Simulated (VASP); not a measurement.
**W2C: relaxation of cell and atoms with PBE**

Crystal: W2C.

```
W C
1.0
     3.03996    0.00000    0.00000
    -1.51998    2.63269    0.00000
     0.00000    0.00000    4.83184
W C
2 1
Direct
  0.33333 0.66667 0.25289
  0.66667 0.33333 0.74711
  0.00000 0.00000 0.00000
```

The cell isn't the ideal one: Ta -> W on all its sites, in the parent's cell.

```
Program                : VASP 6.6.1
Task                   : relaxation of cell and atoms
Functional             : PBE
Potentials or basis    : VASP PAW PBE potentials, release 64 (W_sv, C)
Cutoff                 : 600 eV
k mesh                 : 15 × 15 × 10
Occupations            : gaussian, width 0.1 eV
Spin                   : no spin polarisation
Dipole correction      : no
Further INCAR settings : ALGO = Fast; EDIFF = 1e-06; IBRION = 2; EDIFFG = -0.01; NSW = 80; ISIF = 3
```

The relaxed volume is 12.68 Å³/atom. The relaxed cell is a = 3.064 Å, b = 3.064 Å, c = 4.679 Å, α = 90.00°, β = 90.00°, γ = 120.00° and the space group after relaxing (to 0.05 Å) is P-3m1 (No. 164). The energy gained by relaxing is 14.7 meV/atom and the ionic steps are 10. The pressure after relaxing is 0.0 GPa and the band gap on the k mesh is none (metal or under the smearing width).

The path:
| step | energy change (eV) | largest force (eV/Å) | pressure (GPa) | volume (Å³) |
| --- | --- | --- | --- | --- |
| 1 | 0.0000 | 0.1796 | -5.29 | 38.67 |
| 2 | 0.0419 | 0.2889 | 16.91 | 36.32 |
| 3 | -0.0284 | 0.2474 | 2.62 | 37.73 |
| 4 | -0.0379 | 0.4084 | -0.71 | 38.04 |
| 5 | -0.0425 | 0.1683 | 0.39 | 37.93 |
| 6 | -0.0440 | 0.0401 | -0.45 | 38.09 |
| 7 | -0.0440 | 0.0268 | -0.55 | 38.10 |
| 8 | -0.0436 | 0.0894 | 1.09 | 37.94 |
| 9 | -0.0441 | 0.0118 | -0.01 | 38.05 |
| 10 | -0.0442 | 0.0018 | 0.01 | 38.04 |

Final structure:
```
CELL_PARAMETERS angstrom
3.06394 0.00000 0.00000
-1.53197 2.65345 0.00000
0.00000 0.00000 4.67921
ATOMIC_POSITIONS crystal
W 0.33333 0.66667 0.25374
W 0.66667 0.33333 0.74626
C 0.00000 0.00000 0.00000
```

Levels at points of the mesh, in eV from the Fermi level:
```tsv
k point	band 14	band 15	band 16	band 17	band 18	band 19
(0.00, 0.00, 0.00)	-1.51	-1.37	-1.37	-1.07	-1.07	0.54
(0.00, 0.00, 0.50)	-2.83	-2.31	-2.31	1.03	1.03	1.63
```

Run time: 11 min on 1 thread of Intel(R) Xeon(R) 6975P-C (Granite Rapids) (shared host), peak memory 0.33 GiB.

Spin-orbit coupling is left out, which matters for the levels of W.
